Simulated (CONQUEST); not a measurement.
AlAs, 4 atoms in the cell. It takes space group F-43m (No. 216, cubic). The conventional cell has a = 5.661 Å, b = 5.661 Å, c = 5.661 Å, α = 90.00°, β = 90.00°, γ = 90.00°. Around As (site symmetry -43m) lie 4 Al at 2.45 Å. Around Al (site symmetry -43m) lie 4 As at 2.45 Å. 

| Property | Result |
| --- | --- |
| Program | CONQUEST 1.3 |
| Task | band structure |
| Functional | PBEsol |
| Potentials or basis | PseudoDojo NC LDA, SZ, grid cutoff 100 Ha |
| k mesh | 6 × 6 × 4 |
| Occupations | fermi-dirac, width 0.1 eV |
| Spin | collinear spin, antiferromagnetic start |
| Starting moments | [0.5, -0.5, 0.0, 0.0] μB |
| Solver | diagonalisation |
| SCF tolerance | 1e-06 |

Potentials or basis: PseudoDojo NC LDA, SZ, grid cutoff 100 Ha.

Command:

```sh
$ Conquest   # self-consistent run
$ Conquest   # the run along the path, in the same folder
```

Hardware: 1 thread of Intel(R) Xeon(R) Platinum 8488C (Sapphire Rapids), on a shared host.

**Question.** How long does it take, and how much memory?

**Answer.** Run time: 5.8 s on 1 thread of Intel(R) Xeon(R) Platinum 8488C (Sapphire Rapids), on a shared host, peak memory 0.25 GiB. Counts: scf iterations 0, k points 76, basis 26.
